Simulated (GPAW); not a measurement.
**HfTe2: equation of state with LDA**

Crystal: HfTe2.

```
CELL_PARAMETERS angstrom
3.99240 0.00000 0.00000
-1.99620 3.45752 0.00000
0.00000 0.00000 7.03236
ATOMIC_POSITIONS crystal
Hf 0.00000 0.00000 0.00000
Te 0.66667 0.33333 0.75270
Te 0.33333 0.66667 0.24730
```

The cell is a database's computed one.

```
Program             : GPAW 26.7.0
Task                : equation of state
Functional          : LDA
Potentials or basis : PAW data sets generated in the run's folder for this functional
Cutoff              : 600 eV
Basis               : pw
k mesh              : 6 × 6 × 3
Occupations         : fermi-dirac, width 0.05 eV
Spin                : no spin polarisation
Maxiter             : 150
Eos scales          : [0.94, 0.96, 0.98, 1.0, 1.02, 1.04, 1.06]
```

The equilibrium volume is 30.30 Å³/atom (rough: see the caveat) and the bulk modulus at fixed shape and positions is 69 GPa (rough).

Energy against volume, from the lowest point:
```
volume (Å³/atom)  energy (meV/atom)
          30.416               0.00
          31.063               3.84
          31.711              12.87
          32.358              26.57
          33.005              44.46
          33.652              66.09
          34.299              91.05
```

Run time: 81 s on 1 thread of Intel(R) Xeon(R) 6975P-C (Granite Rapids), on a shared host, peak memory 0.34 GiB.

Caveat: the minimum lies near or beyond the end of the volumes run; the cell was scaled at fixed shape and fractional positions, which overstates the stiffness of a crystal with free parameters, most of all of layers and chains. The run has no spin-orbit coupling, so splittings on Hf, Te are missing.
